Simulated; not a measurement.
# YSi (Cmcm): a series of runs, part 3 of 3

The steps go on from the part before.

## Step 7: Single point, PBE, 21.27 Å³/atom (volume scaled by 0.98)

The input, input.yaml:

```yaml
crystal:
  lattice:
    - [2.1289140246, -5.2483111905, 0.0]
    - [2.1289140246, 5.2483111905, 0.0]
    - [0.0, 0.0, 3.807924937]
  atoms:
    - { symbol: "Y", position: [0.85937218, 0.14062782, 0.25] }
    - { symbol: "Y", position: [0.14062782, 0.85937218, 0.75] }
    - { symbol: Si, position: [0.57552388, 0.42447612, 0.25] }
    - { symbol: Si, position: [0.42447612, 0.57552388, 0.75] }
hamiltonian:
  xc: pbe
  pseudopotentials: { kind: nc, accuracy: standard }
kpoints:
  mp_grid: { grid: [7, 7, 7] }
scf:
  occupations: { method: fermi_dirac, width: 0.05 }
output:
  forces: true
  stress: true
  eigenvalues: true
  write_density: true
  write_potential: true
  elf: true
  volumetric_format: npy
```

The run is started by

```console
dft run input.yaml --threads 2 --pin off --max-ram 5120MiB --backend cpu --events-out ev --progress --plain --runs-dir out
```

Run time: 12 s. Hardware: 2 threads of Arm Neoverse V1, shared host; peak memory 0.58 GiB.

The run converged. Its results:

```
Free energy            : -2454.0750 eV
Pressure               : 1.9 GPa
Largest force          : 0.055 eV/Å
Band gap on the k mesh : none (metal or under the smearing width)
```

## Step 8: Single point, PBE, 21.71 Å³/atom

Changes to input.yaml since step 7:

```diff
@@ -2,5 +2,5 @@
   lattice:
-    - [2.1289140246, -5.2483111905, 0.0]
-    - [2.1289140246, 5.2483111905, 0.0]
-    - [0.0, 0.0, 3.807924937]
+    - [2.1432990152, -5.2837738283, 0.0]
+    - [2.1432990152, 5.2837738283, 0.0]
+    - [0.0, 0.0, 3.83365494]
   atoms:
@@ -21,5 +21 @@
   eigenvalues: true
-  write_density: true
-  write_potential: true
-  elf: true
-  volumetric_format: npy
```

The run is started by

```console
dft run input.yaml --threads 2 --pin off --max-ram 5120MiB --backend cpu --events-out ev --progress --plain --runs-dir out
```

Wall time 8.6 s (2 threads of Arm Neoverse V1, shared host); peak memory 0.57 GiB.

It converged, with:

| Item | Value |
| --- | --- |
| Free energy | -2454.0846 eV |
| Pressure | 0.0 GPa |
| Largest force | 0.044 eV/Å |
| Band gap on the k mesh | none (metal or under the smearing width) |

## Step 9: Single point, PBE, 22.14 Å³/atom (volume scaled by 1.02)

Changes to input.yaml since step 8:

```diff
@@ -2,5 +2,5 @@
   lattice:
-    - [2.1432990152, -5.2837738283, 0.0]
-    - [2.1432990152, 5.2837738283, 0.0]
-    - [0.0, 0.0, 3.83365494]
+    - [2.1574934621, -5.3187667277, 0.0]
+    - [2.1574934621, 5.3187667277, 0.0]
+    - [0.0, 0.0, 3.8590441232]
   atoms:
```

Potentials or basis: PseudoDojo standard (PBE files).

The run is started by

```console
dft run input.yaml --threads 2 --pin off --max-ram 5120MiB --backend cpu --events-out ev --progress --plain --runs-dir out
```

It took 8.8 s on 2 threads of Arm Neoverse V1, shared host; peak memory 0.58 GiB.

The run converged. Its results:

```
Free energy            : -2454.0747 eV
Pressure               : -1.7 GPa
Largest force          : 0.056 eV/Å
Band gap on the k mesh : none (metal or under the smearing width)
```

## Step 10: Single point, PBE, 22.58 Å³/atom (volume scaled by 1.04)

Changes to input.yaml since step 9:

```diff
@@ -2,5 +2,5 @@
   lattice:
-    - [2.1574934621, -5.3187667277, 0.0]
-    - [2.1574934621, 5.3187667277, 0.0]
-    - [0.0, 0.0, 3.8590441232]
+    - [2.1715035524, -5.3533051418, 0.0]
+    - [2.1715035524, 5.3533051418, 0.0]
+    - [0.0, 0.0, 3.8841035535]
   atoms:
@@ -21 +21,5 @@
   eigenvalues: true
+  write_density: true
+  write_potential: true
+  elf: true
+  volumetric_format: npy
```

The run is started by

```console
dft run input.yaml --threads 2 --pin off --max-ram 5120MiB --backend cpu --events-out ev --progress --plain --runs-dir out
```

Run time: 14 s. Hardware: 2 threads of Arm Neoverse V1, shared host; peak memory 0.59 GiB.

The run converged. Its results:

| Property | Result |
| --- | --- |
| Free energy | -2454.0473 eV |
| Pressure | -3.3 GPa |
| Largest force | 0.081 eV/Å |
| Band gap on the k mesh | none (metal or under the smearing width) |

## Step 11: Single point, PBE, 23.01 Å³/atom (volume scaled by 1.06)

Changes to input.yaml since step 10:

```diff
@@ -2,5 +2,5 @@
   lattice:
-    - [2.1715035524, -5.3533051418, 0.0]
-    - [2.1715035524, 5.3533051418, 0.0]
-    - [0.0, 0.0, 3.8841035535]
+    - [2.1853351582, -5.3874035461, 0.0]
+    - [2.1853351582, 5.3874035461, 0.0]
+    - [0.0, 0.0, 3.9088437336]
   atoms:
```

The run is started by

```console
dft run input.yaml --threads 2 --pin off --max-ram 5120MiB --backend cpu --events-out ev --progress --plain --runs-dir out
```

Wall time 14 s (2 threads of Arm Neoverse V1, shared host); peak memory 0.59 GiB.

It converged, with:

| Quantity | Value |
| --- | --- |
| Free energy | -2454.0040 eV |
| Pressure | -4.7 GPa |
| Largest force | 0.104 eV/Å |
| Band gap on the k mesh | none (metal or under the smearing width) |

## Step 12: Equation of state, PBE

Potentials or basis: PseudoDojo standard.

No new run: the results of the series are fitted here.

Results:

```yaml
Equilibrium_volume: 21.70 Å³/atom
Bulk_modulus_at_fixed_shape_and_positions: 90 GPa
Pressure_derivative_of_the_bulk_modulus: 4.1
```

Energy against volume, from the lowest point:
```csv
volume (Å³/atom),energy (meV/atom)
20.405,24.01
20.839,10.22
21.273,2.41
21.708,0.00
22.142,2.47
22.576,9.33
23.010,20.15
```

Caveat: the cell was scaled at fixed shape and fractional positions, which overstates the stiffness of a crystal with free parameters, most of all of layers and chains.

## Step 13: Summary

| task | level | potentials or basis | k mesh | cutoff (eV) | points for each segment of the path | gap on the mesh (eV) | pressure (GPa) | largest force (eV/Å) |
| --- | --- | --- | --- | --- | --- | --- | --- | --- |
| phonons | LDA | built-in PAW | 6 × 6 × 6 | 420 | - | none | - | - |
| band structure | PBEsol | built-in PAW | 7 × 7 × 7 | 420 | 14 | none | -2.7 | 0.07 |
| density of states | r2SCAN | built-in PAW | 7 × 7 × 7 | 500 | - | none | 0.1 | 0.04 |
| equation of state | PBE | PseudoDojo standard | 7 × 7 × 7 | 980 | - | - | - | - |

Alike in all rows: no spin polarisation; cell as given; smearing fermi-dirac 0.05 eV.

Caveats: the PAW data sets come from PBE, with cores solved anew for the run's functional, which leaves a small shift of forces and pressure (some runs); the cell was scaled at fixed shape and fractional positions, which overstates the stiffness of a crystal with free parameters, most of all of layers and chains (some runs).

Absolute energies hang on the potentials; compare differences alone.
